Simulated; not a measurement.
A relaxation computed with an electronic-structure code, from input to last step.

```yaml
crystal:
  lattice:
    - [7.2488900437, 0.0, 0.0]
    - [0.0, 7.2488900437, 0.0]
    - [0.0, 0.0, 3.7800555587]
  atoms:
    - { symbol: Zr, position: [0.1737003397, 0.6737003397, 0.5] }
    - { symbol: Zr, position: [0.8262996603, 0.3262996603, 0.5] }
    - { symbol: Zr, position: [0.3262996603, 0.1737003397, 0.5] }
    - { symbol: Zr, position: [0.6737003397, 0.8262996603, 0.5] }
    - { symbol: Zr, position: [0.0, 0.0, 0.0] }
    - { symbol: Zr, position: [0.5, 0.5, 0.0] }
    - { symbol: Si, position: [0.6226466595, 0.1226466595, 0.0] }
    - { symbol: Si, position: [0.3773533405, 0.8773533405, 0.0] }
    - { symbol: Si, position: [0.8773533405, 0.6226466595, 0.0] }
    - { symbol: Si, position: [0.1226466595, 0.3773533405, 0.0] }
basis:
  ecutwfc: 420
kpoints:
  mp_grid: { grid: [6, 6, 10] }
hamiltonian:
  xc: pbe
scf:
  occupations: { method: gaussian, width: 0.1 }
output:
  forces: true
  stress: true
  eigenvalues: true
relax:
  adjacent_minimum: "off"
  f_tol: 0.01
  max_steps: 30
  cell: { stress_tol: 0.1, fix: [volume] }
```

```bash
dft run input.yaml --threads 2 --pin off --max-ram 5120MiB --backend cpu --events-out ev --progress --plain --runs-dir out
```

The calculation used DFT PBE, scalar-relativistic, plane waves, PAW.

The volume is held at 1.06 times that of the relaxed cell.

Of 4 frames 3 are shown, positions in Å and forces in eV/Å; the SCF threshold varies from step to step. Steps run on the plane waves of an earlier cell, with a Pulay correction in the pressure. The basis is chosen afresh for the last frame, the zero of the energies, and at times for earlier ones too; energy and pressure step there, also at an unchanged geometry. The mark taken_back stands on steps that the optimiser undid.

```xyz
10
Lattice="7.2489 0.0000 0.0000 0.0000 7.2489 0.0000 0.0000 0.0000 3.7801" Properties=species:S:1:pos:R:3:forces:R:3 pbc="T T T" step=1 free_energy_over_end_meV_per_atom=0.15 pressure_GPa=-6.90
Zr    1.2591    4.8836    1.8900   -0.0197   -0.0197    0.0000
Zr    5.9898    2.3653    1.8900    0.0197    0.0197    0.0000
Zr    2.3653    1.2591    1.8900    0.0197   -0.0197    0.0000
Zr    4.8836    5.9898    1.8900   -0.0197    0.0197    0.0000
Zr    0.0000    0.0000    0.0000    0.0000    0.0000    0.0000
Zr    3.6244    3.6244    0.0000    0.0000    0.0000    0.0000
Si    4.5135    0.8891    0.0000    0.0078    0.0078    0.0000
Si    2.7354    6.3598    0.0000   -0.0078   -0.0078    0.0000
Si    6.3598    4.5135    0.0000   -0.0078    0.0078    0.0000
Si    0.8891    2.7354    0.0000    0.0078   -0.0078    0.0000
10
Lattice="7.2242 0.0000 0.0000 0.0000 7.2242 0.0000 0.0000 0.0000 3.8060" Properties=species:S:1:pos:R:3:forces:R:3 pbc="T T T" step=2 free_energy_over_end_meV_per_atom=0.16 pressure_GPa=-6.75 taken_back
Zr    1.2471    4.8592    1.9030    0.0288    0.0288    0.0000
Zr    5.9771    2.3650    1.9030   -0.0288   -0.0288    0.0000
Zr    2.3650    1.2471    1.9030   -0.0288    0.0288    0.0000
Zr    4.8592    5.9771    1.9030    0.0288   -0.0288    0.0000
Zr    0.0000    0.0000    0.0000    0.0000    0.0000    0.0000
Zr    3.6121    3.6121    0.0000    0.0000    0.0000    0.0000
Si    4.5019    0.8898    0.0000   -0.0044   -0.0044    0.0000
Si    2.7223    6.3344    0.0000    0.0044    0.0044    0.0000
Si    6.3344    4.5019    0.0000    0.0044   -0.0044    0.0000
Si    0.8898    2.7223    0.0000   -0.0044    0.0044    0.0000
10
Lattice="7.2368 0.0000 0.0000 0.0000 7.2368 0.0000 0.0000 0.0000 3.7927" Properties=species:S:1:pos:R:3:forces:R:3 pbc="T T T" step=4 free_energy_over_end_meV_per_atom=0.00 pressure_GPa=-6.83
Zr    1.2537    4.8721    1.8963   -0.0002   -0.0002    0.0000
Zr    5.9832    2.3648    1.8963    0.0002    0.0002    0.0000
Zr    2.3648    1.2537    1.8963    0.0002   -0.0002    0.0000
Zr    4.8721    5.9832    1.8963   -0.0002    0.0002    0.0000
Zr    0.0000    0.0000    0.0000    0.0000    0.0000    0.0000
Zr    3.6184    3.6184    0.0000    0.0000    0.0000    0.0000
Si    4.5078    0.8893    0.0000    0.0002    0.0002    0.0000
Si    2.7291    6.3475    0.0000   -0.0002   -0.0002    0.0000
Si    6.3475    4.5078    0.0000   -0.0002    0.0002    0.0000
Si    0.8893    2.7291    0.0000    0.0002   -0.0002    0.0000
```

Time: 110 s on 2 threads of Arm Neoverse V1, with other jobs on the host, peak memory 0.8 GiB.